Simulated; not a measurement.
Runs of the program on AlN. It takes space group F-43m (No. 216, cubic). The conventional cell has a = 4.368 Å, b = 4.368 Å, c = 4.368 Å, α = 90.00°, β = 90.00°, γ = 90.00°. Around Al (site symmetry -43m) lie 4 N at 1.89 Å. Around N (site symmetry -43m) lie 4 Al at 1.89 Å. Measurements of this composition are mostly on another form, of space group No. 186.

```csv
task,level,potentials or basis,k mesh,cutoff (eV),basis error allowed,gap on the mesh (eV),pressure (GPa)
single point,PBE0,all-electron PAW datasets made for the crystal,8 × 8 × 8,470,-,5.28,-0.5
band structure,r2SCAN,"all-electron LAPW, scalar-relativistic",10 × 10 × 10,378,0.001 eV/atom,3.94,0.3
single point,PBEsol,all-electron PAW datasets made for the crystal,8 × 8 × 8,360,-,3.19,(a)
single point,HSE06,all-electron PAW datasets made for the crystal,8 × 8 × 8,470,-,(b),-0.5
```

Alike in all rows: no spin polarisation; cell as given; smearing fermi-dirac 0.05 eV.

**Question.** Estimate the missing entries.

**Answer.** (a) 1.2; (b) 4.54.

A k mesh can miss the band edges.

The runs don't all hold the same shells in valence.

Wall times with 2 atoms in the input, where recorded: PBEsol single point, 2.1 s on 2 threads; r2SCAN band structure, 11 s on one thread. They ran on Arm Neoverse V2. Each time covers all that its run computed. The hosts were shared, so the times are rough. The program was a development build.
